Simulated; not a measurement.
Computed with DFT PBEsol, scalar-relativistic, plane waves, PAW.

Plane waves to 420 eV, a k mesh through Γ of 14×14×12 on the computed 2-atom cell and Gaussian smearing (0.10 eV); no spin polarisation.

Structure with the computed forces (eV/Å) in the last three columns:

```xyz
2
Lattice="3.0162 -0.0238 0.0000 -1.5287 2.6559 0.0000 0.0000 0.0000 2.9704" Properties=species:S:1:pos:R:3:forces:R:3 pbc="T T T" pressure_GPa=-41.34
Mo    0.0256    0.0175    0.0000   -0.4130   -0.2810    0.0000
C    -0.0393    1.7452    1.4852    0.4130    0.2810    0.0000
```

Stress tensor (GPa, compression positive):

```
-35.79   2.41   0.00
  2.41 -39.52   0.00
  0.00   0.00 -48.72
```

The PBEsol single point behind this (2 atoms in its input) needed 44 s (wall time) on one thread (processor not recorded). The program was a development build.
